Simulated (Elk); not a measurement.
Pa: equation of state with WC

The system is Pa.

```xyz
1
Lattice="-1.9625 1.9625 1.6190 1.9625 -1.9625 1.6190 1.9625 1.9625 -1.6190" Properties=species:S:1:pos:R:3 pbc="T T T"
Pa    0.0000    0.0000    0.0000
```

- Program: Elk 11.2.3 (patched build)
- Task: equation of state
- Functional: WC
- Potentials or basis: APW+lo converged
- rgkmax: 10
- k mesh: 11 × 11 × 11
- Occupations: fermi-dirac, width 0.05 eV
- Spin: no spin polarisation

```
Equilibrium volume                        : 23.81 Å³/atom (rough: see the caveat)
Bulk modulus at fixed shape and positions : 108 GPa (rough)
```

Energy against volume, from the lowest point:
| volume (Å³/atom) | energy (meV/atom) |
| --- | --- |
| 23.944 | 0.00 |
| 24.443 | 5.14 |
| 24.942 | 16.55 |
| 25.441 | 33.61 |
| 25.939 | 55.84 |
| 26.438 | 82.74 |

All runs of the series together: 2.7 min on 4 threads of Intel(R) Xeon(R) Platinum 8488C (Sapphire Rapids), on a shared host.

Caveat: the minimum lies near or beyond the end of the volumes run; the cell was scaled at fixed shape and fractional positions, which overstates the stiffness of a crystal with free parameters, most of all of layers and chains.
